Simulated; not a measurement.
## OsCl4: levels along high-symmetry lines

```xyz
5
Lattice="3.9645 -4.1630 0.0000 3.9645 4.1630 0.0000 0.0000 0.0000 3.5600" Properties=species:S:1:pos:R:3 pbc="T T T"
Os    0.0000    0.0000    0.0000
Cl    3.9645   -2.5861    1.7800
Cl    3.9645    2.5861    1.7800
Cl    2.2614    0.0000    0.0000
Cl    5.6676    0.0000    0.0000
```

Atoms are numbered in the order listed.

The conventional cell has a = 7.929 Å, b = 8.326 Å, c = 3.560 Å, α = 90.00°, β = 90.00°, γ = 90.00°. Around Os (atom 1) lie 6 Cl at 2.26 to 2.38 Å. Cl (atom 2) is surrounded by 2 Os at 2.38 Å. Around Cl (atom 4) lie 1 Os at 2.26 Å.

The cell is COD entry 4343760, as deposited and not checked against the literature; nothing was relaxed.

Spin–orbit coupling is left out, though it moves levels of the heavy atoms by tenths of an eV or more.

Level of theory: DFT, PBE, all-electron LAPW, scalar-relativistic.

The runs use a Γ-centred 6×6×10 k mesh, Fermi–Dirac smearing of 0.08 eV, basis error target 0.5 meV/atom, no spin polarisation.

Points in fractions of the reciprocal vectors of this cell: Γ (0, 0, 0), Y (-0.5, 0.5, 0), C0 (-0.477, 0.523, 0), Σ0 (0.477, 0.477, 0), Z (0, 0, 0.5), A0 (0.477, 0.477, 0.5), E0 (-0.477, 0.523, 0.5), T (-0.5, 0.5, 0.5). The path joins them by straight lines in the order Γ–Y–C0–Σ0–Γ–Z–A0–E0–T; legs that retrace an earlier one aren't tabulated. Energies are in eV from the Fermi level.

(1) Metal or insulator at this level of theory?

(2) Tabulate bands 49 to 56, counted from the lowest band of the run, along the path.

Answers

(1) No gap opens: metallic or semimetallic.

(2) 
| k (1/Å) | point | band 49 | band 50 | band 51 | band 52 | band 53 | band 54 | band 55 | band 56 |
| --- | --- | --- | --- | --- | --- | --- | --- | --- | --- |
| 0.00 | Γ | -1.74 | -1.52 | -1.46 | -1.38 | -0.06 | 0.20 | 2.42 | 3.06 |
| 0.19 |  | -1.90 | -1.56 | -1.47 | -1.43 | 0.04 | 0.20 | 2.43 | 2.97 |
| 0.38 |  | -2.11 | -1.69 | -1.64 | -1.41 | 0.20 | 0.26 | 2.43 | 2.72 |
| 0.57 |  | -2.31 | -1.93 | -1.70 | -1.39 | 0.21 | 0.47 | 2.41 | 2.43 |
| 0.75 | Y | -2.40 | -2.04 | -1.72 | -1.39 | 0.21 | 0.55 | 2.30 | 2.40 |
| 0.76 |  | -2.40 | -2.04 | -1.72 | -1.39 | 0.21 | 0.55 | 2.30 | 2.40 |
| 0.77 |  | -2.40 | -2.04 | -1.72 | -1.39 | 0.21 | 0.55 | 2.30 | 2.40 |
| 0.78 |  | -2.41 | -2.04 | -1.72 | -1.39 | 0.21 | 0.55 | 2.31 | 2.40 |
| 0.79 | C0 | -2.41 | -2.03 | -1.71 | -1.39 | 0.21 | 0.55 | 2.31 | 2.40 |
| 1.05 |  | -2.38 | -1.85 | -1.62 | -1.39 | 0.15 | 0.37 | 2.41 | 2.83 |
| 1.31 |  | -1.94 | -1.80 | -1.53 | -1.40 | 0.10 | 0.13 | 2.44 | 3.26 |
| 1.57 |  | -2.38 | -1.85 | -1.62 | -1.39 | 0.15 | 0.37 | 2.41 | 2.83 |
| 1.83 | Σ0 | -2.41 | -2.03 | -1.71 | -1.39 | 0.21 | 0.55 | 2.31 | 2.40 |
| 2.02 |  | -2.65 | -1.85 | -1.63 | -1.39 | 0.16 | 0.44 | 2.40 | 2.76 |
| 2.21 |  | -2.34 | -1.62 | -1.53 | -1.40 | 0.12 | 0.23 | 2.41 | 3.20 |
| 2.40 |  | -1.91 | -1.51 | -1.45 | -1.42 | 0.03 | 0.16 | 2.42 | 3.21 |
| 2.59 | Γ | -1.74 | -1.52 | -1.46 | -1.38 | -0.06 | 0.20 | 2.42 | 3.06 |
| 2.81 |  | -1.79 | -1.73 | -1.53 | -0.96 | -0.09 | 0.14 | 2.10 | 2.96 |
| 3.03 |  | -2.00 | -1.99 | -1.78 | -0.52 | -0.11 | 0.13 | 1.91 | 2.68 |
| 3.25 |  | -2.68 | -2.19 | -2.04 | -0.60 | -0.09 | 0.26 | 2.20 | 2.47 |
| 3.47 | Z | -2.75 | -2.24 | -2.22 | -0.81 | -0.07 | 0.33 | 2.42 | 2.43 |
| 3.66 |  | -3.09 | -2.20 | -2.17 | -0.80 | -0.12 | 0.23 | 2.42 | 2.72 |
| 3.85 |  | -2.86 | -2.06 | -2.06 | -0.79 | -0.19 | 0.02 | 2.43 | 3.16 |
| 4.04 |  | -2.61 | -1.99 | -1.83 | -0.78 | -0.19 | -0.19 | 2.44 | 3.25 |
| 4.23 | A0 | -2.49 | -1.98 | -1.70 | -0.78 | -0.27 | -0.15 | 2.44 | 3.10 |
| 4.49 |  | -2.54 | -2.02 | -1.88 | -0.78 | -0.19 | -0.15 | 2.45 | 3.19 |
| 4.75 |  | -2.50 | -2.07 | -2.04 | -0.80 | -0.23 | -0.07 | 2.46 | 3.23 |
| 5.01 |  | -2.54 | -2.02 | -1.88 | -0.78 | -0.19 | -0.15 | 2.45 | 3.19 |
| 5.27 | E0 | -2.49 | -1.98 | -1.70 | -0.78 | -0.27 | -0.15 | 2.44 | 3.10 |
| 5.28 |  | -2.49 | -1.98 | -1.70 | -0.78 | -0.27 | -0.15 | 2.44 | 3.10 |
| 5.29 |  | -2.49 | -1.98 | -1.69 | -0.78 | -0.28 | -0.15 | 2.44 | 3.09 |
| 5.30 |  | -2.49 | -1.98 | -1.69 | -0.78 | -0.28 | -0.15 | 2.44 | 3.09 |
| 5.31 | T | -2.49 | -1.98 | -1.69 | -0.78 | -0.28 | -0.15 | 2.44 | 3.09 |

Cost: the run behind this (5 atoms in its input) took 2.2 min of wall time on 2 threads (processor not recorded). The program was a development build.
